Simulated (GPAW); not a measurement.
Runs of GPAW 26.7.0 on LiF (Griceite). It takes space group Fm-3m (No. 225, cubic). The conventional cell has a = 4.028 Å, b = 4.028 Å, c = 4.028 Å, α = 90.00°, β = 90.00°, γ = 90.00°. Around F (site symmetry m-3m) lie 6 Li at 2.01 Å. Li (site symmetry m-3m) is surrounded by 6 F at 2.01 Å. 

| task | level | potentials or basis | cell | cutoff (eV) | smearing | band path | band points | optimizer | fmax | max steps | grid spacing | gap on the mesh (eV) | pressure (GPa) |
| --- | --- | --- | --- | --- | --- | --- | --- | --- | --- | --- | --- | --- | --- |
| band structure | PBE | GPAW PAW data sets (gpaw-data 1.2.1), lcao:dzp | as given | - | fermi-dirac 0.05 eV | GXWKGLUWLK,UX | 80 | - | - | - | 0.2 Å | (c) | - |
| band structure | WC | PAW data sets generated in the run's folder for this functional, pw | as given | 800 | fermi-dirac 0.05 eV | GXWKGLUWLK,UX | 60 | - | - | - | - | 8.91 | -2.1 |
| band structure | PBEint | PAW data sets generated in the run's folder for this functional, pw | as given | 800 | fermi-dirac 0.05 eV | GXWKGLUWLK,UX | 100 | - | - | - | - | 8.98 | -0.1 |
| single point | PBEsol | PAW data sets generated in the run's folder for this functional, pw | as given | 800 | fermi-dirac 0.05 eV | - | - | - | - | - | - | 8.88 | (a) |
| relaxation of cell and atoms | PBEsol+D3(BJ) | PAW data sets generated in the run's folder for this functional, pw | relaxed | 800 | gaussian 0.01 eV | - | - | BFGS | 0.05 eV/Å | 40 | - | 9.61 | 0.5 |
| band structure | TPSS | GPAW PAW data sets (gpaw-data 1.2.1), pw | as given | 800 | fermi-dirac 0.05 eV | GXWKGLUWLK,UX | 100 | - | - | - | - | (d) | (b) |
| band structure | PBE | GPAW PAW data sets (gpaw-data 1.2.1), newer versions, pw | as given | 800 | fermi-dirac 0.05 eV | GXWKGLUWLK,UX | 80 | - | - | - | - | 9.07 | 3.2 |

Alike in all rows: no spin polarisation; k mesh 11 × 11 × 11.

Fill in the values left out.

(a) -2.5; (b) 1.5; (c) 8.96; (d) 9.24.

Caveats: an odd mesh through Γ misses points on the zone boundary, where band edges often lie (some runs); the real-space grid adds noise to forces (some runs); the basis of atomic orbitals isn't converged, which shifts pressures, moduli and gaps (some runs); the real-space grid changes only in steps as the cell moves (some runs); the PAW data sets were made with another functional, which shifts forces and pressure a little (some runs).

Not every run made on this cell is shown here.

Wall times with 2 atoms in the input: PBEint band structure, 13 s; PBEsol single point, 19 s; WC band structure, 19 s; PBEsol+D3(BJ) cell relaxation, 27 s; PBE band structure (2 runs), 16 to 86 s each; TPSS band structure, 62 s. They ran on one thread of various AMD EPYC, Arm Neoverse and Intel Xeon processors. This isn't a like-for-like benchmark. The hosts were shared with other jobs.
